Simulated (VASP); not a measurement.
Wanted: the native input for a VASP 6.6.1 run.

| Property | Result |
| --- | --- |
| Task | single point |
| Functional | r2SCAN |
| Potentials or basis | VASP PAW PBE potentials, release 64 (W_sv, Cl) |
| Cutoff | 520 eV |
| k mesh | 5 × 5 × 5 |
| Occupations | fermi-dirac, width 0.05 eV |
| Spin | no spin polarisation |
| Further INCAR settings | ALGO = Normal; EDIFF = 1e-06; NBANDS = 37 |

The structure of WCl6 lies in POSCAR:

```
WCl6                                    
1.0
    3.1276066688      1.8057245080      5.7003277583
   -3.1276066306      1.8057245743      5.7003277583
   -0.0000000383     -3.6114490822      5.7003277583
  W               Cl            
     1     6
Direct
     0.0000000000000000    1.0000000000000000    0.0000000000000000
     0.3753474282727163    0.0804859849935882    0.7765174909149309
     0.7765174909149263    0.3753474282727186    0.0804859849935904
     0.0804859849935927    0.7765174909149286    0.3753474282727141
     0.6246525717272837    0.9195140150064118    0.2234825090850692
     0.2234825090850736    0.6246525717272813    0.9195140150064096
     0.9195140150064074    0.2234825090850714    0.6246525717272858
```

One way to write it, as run:

INCAR

```
SYSTEM = WCl6
PREC = Accurate
ENCUT = 520
EDIFF = 1E-6
ISMEAR = -1
SIGMA = 0.05
LREAL = .FALSE.
LASPH = .TRUE.
NELM = 80
ALGO = Normal
ISIF = 2
LWAVE = .FALSE.
LCHARG = .FALSE.
METAGGA = R2SCAN
LMIXTAU = .TRUE.
NBANDS = 37
```

KPOINTS

```
Automatic mesh
0
G
  5 5 5
  0 0 0
```

Potentials or basis: VASP PAW PBE potentials, release 64 (W_sv, Cl).

The run is started by

```bash
$ cat potpaw_PBE.64/W_sv/POTCAR potpaw_PBE.64/Cl/POTCAR > POTCAR
$ mpirun -np 1 vasp_std > vasp.out
```

It gave:

```
Pressure               : -0.1 GPa
Largest force          : 0.011 eV/Å
Band gap on the k mesh : 1.96 eV, indirect (least direct gap 2.09 eV)
```

Caveat: the PAW data sets were made with another functional, which shifts forces and pressure a little; spin-orbit coupling is left out, which moves the levels of the heavy elements; an odd mesh through Γ misses points on the zone boundary, where band edges often lie.

Wall time 6.4 min on 1 thread of Intel(R) Xeon(R) 6975P-C (Granite Rapids), on a shared host, peak memory 0.43 GiB.
